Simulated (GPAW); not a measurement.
## MoWSe4: changing the functional

```cif
data_structure
_symmetry_space_group_name_H-M 'P-6m2'
_symmetry_Int_Tables_number 187
_cell_length_a 3.3276
_cell_length_b 3.3276
_cell_length_c 14.3233
_cell_angle_alpha 90.000
_cell_angle_beta 90.000
_cell_angle_gamma 120.000
_cell_volume 137.35
loop_
_atom_site_label
_atom_site_type_symbol
_atom_site_symmetry_multiplicity
_atom_site_Wyckoff_symbol
_atom_site_fract_x
_atom_site_fract_y
_atom_site_fract_z
_atom_site_occupancy
W1 W 1 c 0.33333 0.66667 0.00000 1
Mo1 Mo 1 b 0.00000 0.00000 0.50000 1
Se1 Se 2 g 0.00000 0.00000 0.88257 1
Se2 Se 2 h 0.33333 0.66667 0.61682 1
```

The cell comes from a database or a generator and needn't be the stable form of this composition.

Kept alike: task band structure; k mesh 6 × 6 × 2; occupations fermi-dirac, width 0.05 eV; no spin polarisation. Program: GPAW, potentials by row: the program's PAW data sets (release 1.2.1) made for this functional (LDA); PAW data sets generated for this functional (PBEsol); GPAW PAW data sets (gpaw-data 1.2.1) (r2SCAN on files made for PBE), cutoff 600 eV. The mesh is that of the run's cell of 6 atoms. No spin-orbit coupling.

| run | band gap (eV) | pressure (GPa) |
| --- | --- | --- |
| A | 1.286 | -2.26 |
| B | 1.204 | -4.68 |
| C | 1.186 | -7.14 |

Pressure is positive in compression; the values hold the error of the finite cutoff, so their zero can differ a little from the energy's minimum. Spin-orbit coupling, left out here, moves the band edges of heavy atoms and can close or invert small gaps. Gaps are the smaller of the mesh's and the band path's.

Question: The runs differ in the functional (and the potentials named above) alone: LDA; PBEsol; r2SCAN. Which run is which?

Answer: Run A is r2SCAN; run B is PBEsol; run C is LDA. The band gap runs from 1.186 (LDA) to 1.286 eV (r2SCAN). The pressure runs from -7.14 (LDA) to -2.26 GPa (r2SCAN).

Wall-clock times with 6 atoms in the input: PBEsol band structure, 5.5 min on one thread of Arm Neoverse V1; LDA band structure, 5.8 min on one thread of Arm Neoverse V1; r2SCAN band structure, 11 min on one thread of Arm Neoverse V2. Each time covers all that its run computed. The hosts were shared with other jobs.
